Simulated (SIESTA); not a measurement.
**MnSe under changes of volume**

One of the cells (20.443 Å³/atom); the others are scaled copies at fixed shape and fractional positions:

```
Se Mn
1.0
     0.00000    2.73429    2.73429
     2.73429    0.00000    2.73429
     2.73429    2.73429    0.00000
Se Mn
1 1
Direct
  0.50000 0.50000 0.50000
  0.00000 0.00000 0.00000
```

The cell is a database's computed one.

| Quantity | Value |
| --- | --- |
| Program | SIESTA 5.4.2 |
| Functional | PBE |
| Potentials or basis | PseudoDojo 0.4 standard (PBE files) |
| Basis | TZP (energy shift 0.002 Ry) |
| Grid cutoff | 800 Ry |
| Energy shift | 0.002 Ry |
| k mesh | 8 × 8 × 8 |
| Occupations | fermi-dirac, width 0.05 eV |
| Spin | collinear spin, ferromagnetic start |
| Starting moments | [0.0, 4.0] μB |

```tsv
volume (Å³/atom)	energy over the lowest point (meV/atom)	pressure (GPa)	moment (μB per cell)
19.216	?	?	?
19.625	2.64	1.8	4.71
20.034	0.00	0.5	4.75
20.443	0.26	-0.6	4.80
20.851	3.63	-1.5	4.84
21.260	8.55	-2.4	4.88
21.669	15.49	-3.2	4.92
```

Problem. What does the run at 19.216 Å³/atom give?

Solution. Energy over the lowest point 8.78 meV/atom; pressure 3.3 GPa; moment 4.68 μB per cell.

Worked out: A Birch-Murnaghan fit of order 3 (a polynomial in V^(-2/3)) to the other rows has its minimum at 20.17 Å³/atom with B0 = V·E''(V) = 58 GPa (rough, since the energies scatter). It gives 9.25 meV/atom at 19.216 Å³/atom, against the run's 8.78, and -dE/dV = 3.4 GPa, against 3.3. A straight line through the other rows of the moment, of slope 0.103 μB per Å³/atom, extrapolates to 4.67 μB, against the run's 4.68.

Energies are extrapolated to zero smearing.

Caveats: semicore shells carry a single zeta, which can move pressures by several GPa and volumes by a few percent; the basis of atomic orbitals isn't converged, which shifts pressures, moduli and gaps; a cell with one magnetic atom can't hold antiferromagnetic order, which such compounds often take.

Timing: 7 timed runs behind this (PBE single point; inputs of 2 atoms) needed 79 s to 1.8 min of wall time each (median 88 s), on one thread of Arm Neoverse V1. Launch command of the longest: `siesta < MnSe.fdf > MnSe.out 2>&1`. The hosts were shared with other jobs, which can slow a run.
